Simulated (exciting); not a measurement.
Crystal: CaS (Oldhamite).

```
CELL_PARAMETERS angstrom
4.02061 0.00000 0.00000
2.01030 3.48195 0.00000
2.01030 1.16065 3.28281
ATOMIC_POSITIONS crystal
Ca 0.00000 0.00000 0.00000
S 0.50000 0.50000 0.50000
```

Base run:

* Program: exciting sodium
* Functional: LDA
* Potentials or basis: all-electron LAPW+lo, shipped species files, valence relativity iora*
* rgkmax: 7.5
* k mesh: 8 × 8 × 8
* Occupations: gaussian, width 0.02 eV
* Spin: no spin polarisation

Its results: band gap on the k mesh 2.14 eV, indirect (least direct gap 2.97 eV).

Task: The run is repeated on the same cell with these changes: functional from LDA to RPBE. What comes out?

Result: Band gap on the k mesh 2.49 eV, indirect (least direct gap 3.29 eV).

A k mesh can miss the band edges.

Wall-clock times with 2 atoms in the input: LDA single point, 54 s; RPBE single point, 71 s. They ran on one thread of Arm Neoverse V2. Each time covers all that its run computed. The hosts were shared with other jobs.
